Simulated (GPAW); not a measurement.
Runs of GPAW 26.7.0 on MgS (Niningerite). It takes space group Fm-3m (No. 225, cubic). Conventional cell: a = 5.203 Å, b = 5.203 Å, c = 5.203 Å, α = 90.00°, β = 90.00°, γ = 90.00°. S (site symmetry m-3m) has 6 Mg at 2.60 Å as nearest neighbours. Mg (site symmetry m-3m) is surrounded by 6 S at 2.60 Å. 

```tsv
task	level	potentials or basis	cell	k mesh	cutoff (eV)	smearing	optimizer	fmax	max steps	convergence	kernel	gap on the mesh (eV)	pressure (GPa)	relaxed volume (Å³/atom)
relaxation of cell and atoms	PBEsol+D3	PAW data sets generated in the run's folder for this functional, pw	relaxed	9 × 9 × 9	800	fermi-dirac 0.05 eV	BFGS	0.02 eV/Å	60	density=1e-05 forces=0.0001	-	2.90	0.0	17.13
relaxation of cell and atoms	PBEsol+D3(BJ)+ATM	PAW data sets generated in the run's folder for this functional, pw	relaxed	9 × 9 × 9	800	fermi-dirac 0.05 eV	BFGS	0.02 eV/Å	60	density=1e-05 forces=0.0001	-	(a)	0.1	16.84
relaxation of cell and atoms	PBEsol+D4	PAW data sets generated in the run's folder for this functional, pw	relaxed	9 × 9 × 9	800	fermi-dirac 0.05 eV	BFGS	0.02 eV/Å	60	density=1e-05 forces=0.0001	-	(b)	0.1	17.07
eps q	r2SCAN	GPAW PAW data sets (gpaw-data 1.2.1), newer versions, pw	as given	7 × 7 × 7	650	fermi-dirac 0.001 eV	-	-	-	-	RPA	3.70	-	-
relaxation of cell and atoms	PBEsol+D3(BJ)	PAW data sets generated in the run's folder for this functional, pw	relaxed	9 × 9 × 9	800	fermi-dirac 0.05 eV	BFGS	0.02 eV/Å	60	density=1e-05 forces=0.0001	-	(c)	0.2	16.74
```

Alike in all rows: no spin polarisation.

Task: Estimate the missing entries.

Result: (a) 2.93; (b) 2.91; (c) 2.95.

Caveats: the real-space grid changes only in steps as the cell moves (some runs); an odd mesh through Γ misses points on the zone boundary, where band edges often lie (some runs); response on these states lacks terms of the Hamiltonian (some runs); the PAW data sets were made with another functional, which shifts forces and pressure a little (some runs).

Cost: 5 timed runs behind this (inputs of 2 atoms) took 52 s to 5 min of wall time each (median 54 s), on one thread of Arm Neoverse V1. Among them: PBEsol+D3 cell relaxation, 52 s; PBEsol+D3(BJ) cell relaxation, 53 s; PBEsol+D4 cell relaxation, 1.8 min. This isn't a like-for-like benchmark. The hosts were shared with other jobs.
